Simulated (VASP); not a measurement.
# BaScO2F in VASP: a PBE single point

Aim: gap, levels, forces and stress of BaScO2F in the database structure, under +5.2 % equal strain in all directions at fixed geometry. Runs: PBE. The results are then set beside those of the unnamed code for the same cell.

Program: VASP 6.6.1. PAW datasets, plane waves. The values are computed, spin-unpolarised, and not measurements.

## Step 1: The structure to begin with

The cell comes from an earlier relaxation with r2SCAN in another program, then strained, with the atoms relaxed again.

It is tetragonal, P4/mmm (No. 123); a = 4.380 Å, c = 4.377 Å in the conventional setting, 16.79 Å³ an atom. Near Ba stand 8 O at 3.10 Å and 4 F at 3.10 Å; near Sc stand 2 F at 2.19 Å and 4 O at 2.19 Å; near O stand 2 Sc at 2.19 Å and 4 Ba at 3.10 Å; near F stand 2 Sc at 2.19 Å and 4 Ba at 3.10 Å.

The structure in full:

```
CELL_PARAMETERS angstrom
4.37965 0.00000 0.00000
0.00000 4.37965 0.00000
0.00000 0.00000 4.37720
ATOMIC_POSITIONS crystal
Ba 0.50000 0.50000 0.50000
Sc 0.00000 0.00000 0.00000
O 0.50000 0.00000 0.00000
O 0.00000 0.50000 0.00000
F 0.00000 0.00000 0.50000
```

## Step 2: PBE

The input, INCAR:

```
ENCUT = 520.000000
SIGMA = 0.020000
EDIFF = 1.00e-07
GGA = PE
PREC = Accurate
IBRION = -1
ISIF = 2
ISMEAR = -1
NBANDS = 28
NELM = 120
NSW = 0
LASPH = .TRUE.
LCHARG = .FALSE.
LWAVE = .FALSE.
LREAL = .FALSE.
```

The input, KPOINTS:

```
KPOINTS created by Atomic Simulation Environment
0
Gamma
6 6 6
0 0 0
```

The input, KPOINTS_OPT:

```
special points
6
Reciprocal
0.0000000000 0.0000000000 0.0000000000 1
0.0000000000 0.5000000000 0.0000000000 1
0.5000000000 0.5000000000 0.0000000000 1
0.0000000000 0.0000000000 0.5000000000 1
0.0000000000 0.5000000000 0.5000000000 1
0.5000000000 0.5000000000 0.5000000000 1
```

The input, POSCAR:

```
Ba Sc O  F
 1.0000000000000000
     4.3796470403000001    0.0000000000000000    0.0000000000000000
     0.0000000000000000    4.3796470403000001    0.0000000000000000
     0.0000000000000000    0.0000000000000000    4.3772022707999998
 Ba  Sc  O   F
   1   1   2   1
Cartesian
  2.1898235201500000  2.1898235201500000  2.1886011353999999
  0.0000000000000000  0.0000000000000000  0.0000000000000000
  2.1898235201500000  0.0000000000000000  0.0000000000000000
  0.0000000000000000  2.1898235201500000  0.0000000000000000
  0.0000000000000000  0.0000000000000000  2.1886011353999999
```

The run uses the recommended PBE PAW datasets (40 valence electrons a neutral cell).

On the command line:

```bash
$ mpirun -np 1 vasp_std
```

Standard output, without the iteration lines:

```text
POSCAR found type information on POSCAR BaScO F
 POSCAR found :  4 types and       5 ions
 LDA part: xc-table for (Slater+PW92), standard interpolation
 POSCAR, INCAR and KPOINTS ok, starting setup
 FFT: planning ... GRIDC
 FFT: planning ... GRID_SOFT
 FFT: planning ... GRID
 WAVECAR not read
 entering main loop
 Start KPOINTS_OPT (optional k-point list driver)
k-point batch [1-6\6]
```

OSZICAR:

```text
N       E                     dE             d eps       ncg     rms          rms(c)
DAV:   1     0.474608687866E+03    0.47461E+03   -0.18786E+04  2240   0.142E+03
DAV:   2     0.122047935198E+02   -0.46240E+03   -0.44721E+03  2588   0.428E+02
DAV:   3    -0.420629499781E+02   -0.54268E+02   -0.52675E+02  3288   0.148E+02
DAV:   4    -0.441859867780E+02   -0.21230E+01   -0.21154E+01  3480   0.290E+01
DAV:   5    -0.442343125583E+02   -0.48326E-01   -0.48278E-01  3248   0.355E+00    0.165E+01
DAV:   6    -0.367728485489E+02    0.74615E+01   -0.45175E+01  3688   0.441E+01    0.773E+00
DAV:   7    -0.365160495294E+02    0.25680E+00   -0.32019E+00  3336   0.982E+00    0.391E+00
DAV:   8    -0.364215382069E+02    0.94511E-01   -0.72908E-01  3608   0.754E+00    0.845E-01
DAV:   9    -0.364141080186E+02    0.74302E-02   -0.36124E-02  3356   0.164E+00    0.430E-01
DAV:  10    -0.364133130417E+02    0.79498E-03   -0.25308E-02  3488   0.129E+00    0.127E-01
DAV:  11    -0.364134446453E+02   -0.13160E-03   -0.27074E-03  3388   0.331E-01    0.640E-02
DAV:  12    -0.364136242226E+02   -0.17958E-03   -0.14065E-03  3428   0.276E-01    0.634E-02
DAV:  13    -0.364135438503E+02    0.80372E-04   -0.54879E-04  3468   0.164E-01    0.738E-03
DAV:  14    -0.364135454124E+02   -0.15621E-05   -0.28962E-05  3464   0.443E-02    0.791E-03
DAV:  15    -0.364135445760E+02    0.83645E-06   -0.33823E-06  3600   0.165E-02    0.222E-03
DAV:  16    -0.364135445162E+02    0.59738E-07   -0.72972E-07  3060   0.620E-03
   1 F= -.36413545E+02 E0= -.36413545E+02  d E =-.591930E-12
       N       E                     dE             ncg
DAV:   1     0.327079114678E+04   -0.55313E+04      336
DAV:   2     0.761135004979E+03   -0.25097E+04      336
DAV:   3     0.439344159864E+03   -0.32179E+03      516
DAV:   4     0.421072238584E+03   -0.18272E+02      488
DAV:   5     0.420407924083E+03   -0.66431E+00      484
DAV:   6     0.420389605770E+03   -0.18318E-01      488
DAV:   7     0.420389127840E+03   -0.47793E-03      492
DAV:   8     0.420389107804E+03   -0.20036E-04      496
DAV:   9     0.420389107675E+03   -0.12878E-06      376
DAV:  10     0.420389107669E+03   -0.65747E-08      344
```

The lines after F= are the extra pass for the points of KPOINTS_OPT, at fixed density; their E is not a total energy.

Parts of OUTCAR:

```text
k-points           NKPTS =     40   k-points in BZ     NKDIM =     40   number of bands    NBANDS=     28

   NELECT =      40.0000    total number of electrons

   dimension x,y,z NGX =    36 NGY =   36 NGZ =   36
   dimension x,y,z NGXF=    72 NGYF=   72 NGZF=   72

  energy-cutoff  :      520.00
  volume of cell :       83.96
      direct lattice vectors                 reciprocal lattice vectors
     4.379647040  0.000000000  0.000000000     0.228328902  0.000000000  0.000000000
     0.000000000  4.379647040  0.000000000     0.000000000  0.228328902  0.000000000
     0.000000000  0.000000000  4.377202271     0.000000000  0.000000000  0.228456429

 k-points in reciprocal lattice and weights: KPOINTS created by Atomic Simulation Env
   0.00000000  0.00000000  0.00000000       0.005
   0.16666667  0.00000000  0.00000000       0.019
   0.33333333  0.00000000  0.00000000       0.019
   0.50000000  0.00000000  0.00000000       0.009
   0.16666667  0.16666667  0.00000000       0.019
   0.33333333  0.16666667  0.00000000       0.037
   0.50000000  0.16666667  0.00000000       0.019
   0.33333333  0.33333333  0.00000000       0.019
[... 32 more k-points ...]

 E-fermi :   2.6900

 k-point     1 :       0.0000    0.0000    0.0000
  band No.  band energies     occupation
      1     -46.5432      2.00000
      2     -25.3786      2.00000
      3     -25.0361      2.00000
      4     -25.0361      2.00000
      5     -24.4940      2.00000
      6     -21.6312      2.00000
      7     -13.7730      2.00000
      8     -13.4275      2.00000
      9      -9.6479      2.00000
     10      -9.6479      2.00000
     11      -9.4246      2.00000
     12      -3.3112      2.00000
     13      -2.8826      2.00000
     14      -2.8826      2.00000
     15       0.5861      2.00000
     16       0.5861      2.00000
     17       1.1181      2.00000
     18       1.2772      2.00000
     19       1.8201      2.00000
     20       1.8201      2.00000
     21       4.9342      0.00000
     22       4.9342      0.00000
     23       5.1585      0.00000
     24       5.1723      0.00000
     25       5.7203      0.00000
     26       6.4776      0.00000
     27       6.7424      0.00000
     28       7.1078      0.00000

 k-point     2 :       0.1667    0.0000    0.0000
  band No.  band energies     occupation
      1     -46.5430      2.00000
      2     -25.3783      2.00000
      3     -25.0526      2.00000
      4     -25.0357      2.00000
      5     -24.4813      2.00000
      6     -21.6382      2.00000
      7     -13.7317      2.00000
      8     -13.4115      2.00000
      9      -9.6375      2.00000
     10      -9.6320      2.00000
     11      -9.4118      2.00000
     12      -3.3154      2.00000
     13      -2.9473      2.00000
     14      -2.9469      2.00000
     15       0.2918      2.00000
     16       0.6183      2.00000
     17       1.0153      2.00000
     18       1.1009      2.00000
     19       1.4179      2.00000
     20       1.6252      2.00000
     21       4.9935      0.00000
     22       5.2817      0.00000
     23       5.4928      0.00000
     24       5.4978      0.00000
     25       6.0588      0.00000
     26       6.7493      0.00000
     27       6.9304      0.00000
     28       7.5599      0.00000

 k-point     3 :       0.3333    0.0000    0.0000
  band No.  band energies     occupation
      1     -46.5426      2.00000
      2     -25.3775      2.00000
      3     -25.0845      2.00000
      4     -25.0350      2.00000
      5     -24.4565      2.00000
      6     -21.6536      2.00000
      7     -13.6993      2.00000
      8     -13.3246      2.00000
      9      -9.6165      2.00000
     10      -9.5997      2.00000
     11      -9.3858      2.00000
     12      -3.3250      2.00000
     13      -3.0741      2.00000
     14      -3.0644      2.00000
     15      -0.3372      2.00000
     16       0.7236      2.00000
     17       0.8002      2.00000
     18       0.8306      2.00000
     19       0.8868      2.00000
     20       1.2547      2.00000
     21       5.1221      0.00000
     22       5.9534      0.00000
     23       6.0618      0.00000
     24       6.1746      0.00000
     25       6.5783      0.00000
     26       7.2501      0.00000
     27       7.5002      0.00000
     28       8.5030      0.00000

 k-point     4 :       0.5000    0.0000    0.0000
  band No.  band energies     occupation
      1     -46.5424      2.00000
      2     -25.3772      2.00000
      3     -25.0999      2.00000
      4     -25.0347      2.00000
      5     -24.4444      2.00000
      6     -21.6614      2.00000
      7     -13.7029      2.00000
      8     -13.2585      2.00000
      9      -9.6061      2.00000
     10      -9.5833      2.00000
     11      -9.3727      2.00000
     12      -3.3304      2.00000
     13      -3.1369      2.00000
     14      -3.1162      2.00000
     15      -0.6576      2.00000
     16       0.6905      2.00000
     17       0.6960      2.00000
     18       0.7236      2.00000
     19       0.8862      2.00000
     20       0.9795      2.00000
     21       5.1927      0.00000
     22       6.2954      0.00000
     23       6.4164      0.00000
     24       6.5459      0.00000
     25       6.5481      0.00000
     26       7.7605      0.00000
     27       7.7643      0.00000
     28       8.3642      0.00000

 k-point     5 :       0.1667    0.1667    0.0000
  band No.  band energies     occupation
      1     -46.5428      2.00000
      2     -25.3779      2.00000
      3     -25.0538      2.00000
      4     -25.0491      2.00000
      5     -24.4713      2.00000
      6     -21.6435      2.00000
      7     -13.6743      2.00000
      8     -13.4126      2.00000
      9      -9.6573      2.00000
     10      -9.6042      2.00000
     11      -9.3987      2.00000
     12      -3.3154      2.00000
     13      -3.0767      2.00000
     14      -2.8709      2.00000
     15       0.1756      2.00000
     16       0.4372      2.00000
     17       0.9051      2.00000
     18       0.9088      2.00000
     19       0.9344      2.00000
     20       1.6986      2.00000
     21       5.2923      0.00000
     22       5.3600      0.00000
     23       5.5803      0.00000
     24       5.9003      0.00000
     25       6.3772      0.00000
     26       6.9207      0.00000
     27       7.4024      0.00000
     28       7.8045      0.00000

 k-point     6 :       0.3333    0.1667    0.0000
  band No.  band energies     occupation
      1     -46.5424      2.00000
      2     -25.3772      2.00000
      3     -25.0821      2.00000
      4     -25.0490      2.00000
      5     -24.4518      2.00000
      6     -21.6538      2.00000
      7     -13.6192      2.00000
      8     -13.3498      2.00000
      9      -9.6494      2.00000
     10      -9.5959      2.00000
     11      -9.3721      2.00000
     12      -3.3163      2.00000
     13      -3.1279      2.00000
     14      -2.9237      2.00000
     15      -0.3701      2.00000
     16       0.1749      2.00000
     17       0.5226      2.00000
     18       0.6621      2.00000
     19       0.6887      2.00000
     20       1.6124      2.00000
     21       5.4219      0.00000
     22       5.9727      0.00000
     23       6.0292      0.00000
     24       6.3952      0.00000
     25       6.9151      0.00000
     26       7.5174      0.00000
     27       7.9315      0.00000
     28       8.3956      0.00000

 k-point     7 :       0.5000    0.1667    0.0000
  band No.  band energies     occupation
      1     -46.5422      2.00000
      2     -25.3768      2.00000
      3     -25.0968      2.00000
      4     -25.0480      2.00000
      5     -24.4422      2.00000
      6     -21.6591      2.00000
      7     -13.6215      2.00000
      8     -13.2857      2.00000
      9      -9.6265      2.00000
     10      -9.6108      2.00000
     11      -9.3586      2.00000
     12      -3.3171      2.00000
     13      -3.0641      2.00000
     14      -3.0368      2.00000
     15      -0.6895      2.00000
     16      -0.0095      2.00000
     17       0.5189      2.00000
     18       0.5562      2.00000
     19       0.5740      2.00000
     20       1.5413      2.00000
     21       5.4760      0.00000
     22       6.2971      0.00000
     23       6.3320      0.00000
     24       6.5796      0.00000
     25       7.0185      0.00000
     26       8.0080      0.00000
     27       8.0162      0.00000
     28       8.4944      0.00000

[... the tables of k-points 8 to 40 left out ...]

  Total       -5.7865726     -5.7865726     -4.9732914      0.0000000      0.0000000      0.0000000
  in kB     -110.4223911   -110.4223911    -94.9029359      0.0000000      0.0000000      0.0000000
  external PRESSURE =    -105.2492393 kB  Pullay stress =       0.0000000 kB

 POSITION                                       TOTAL-FORCE (eV/Angst)
 -----------------------------------------------------------------------------------
      2.18982      2.18982      2.18860         0.000000      0.000000      0.000000
      0.00000      0.00000      0.00000         0.000000      0.000000      0.000000
      2.18982      0.00000      0.00000         0.000000      0.000000      0.000000
      0.00000      2.18982      0.00000         0.000000      0.000000      0.000000
      0.00000      0.00000      2.18860         0.000000      0.000000      0.000000
 -----------------------------------------------------------------------------------
    total drift:                                0.000000      0.000000     -0.000000

  FREE ENERGIE OF THE ION-ELECTRON SYSTEM (eV)
  ---------------------------------------------------
  free  energy   TOTEN  =       -36.4135445162 eV

  energy  without entropy=      -36.4135445162  energy(sigma->0) =      -36.41354452
```

Hardware: 1 MPI rank of Intel Xeon Platinum 8488C, shared host.

The levels at the points of KPOINTS_OPT are read from vasprun.xml.

Near the gap, in eV above the top of the last filled band v; c is the band after it:

```tsv
point	v−1	v	c	c+1
Γ	-0.40	-0.40	2.71	2.71
X	-1.34	-1.24	2.97	4.07
M	-2.04	-0.08	3.67	4.08
Z	-0.55	-0.55	3.25	3.52
R	-1.15	-0.93	3.33	4.33
A	-1.25	0.00	3.94	4.41
```

The PBE gap is 2.71 eV and indirect (A to Γ), with 3.11 eV as the least direct one. The pressure is -10.52 GPa; the forces vanish within 0.01 eV/Å.

## Step 3: What came out

```
level  gap (eV)  pressure (GPa)  unnamed: gap (eV)  unnamed: pressure (GPa)
  PBE      2.71          -10.52              2.76                  -11.22
```

What this shows: Spin-orbit coupling is left out, though the cell holds Ba (Z = 56). The two programs agree on the gap within 0.06 eV. The two codes have different PAW datasets and cutoffs.

Cost: the PBE single point behind this (5 atoms in its input) took 1.8 min on one MPI rank of Intel Xeon Platinum 8488C. The machine was shared with other jobs, which can slow a run.
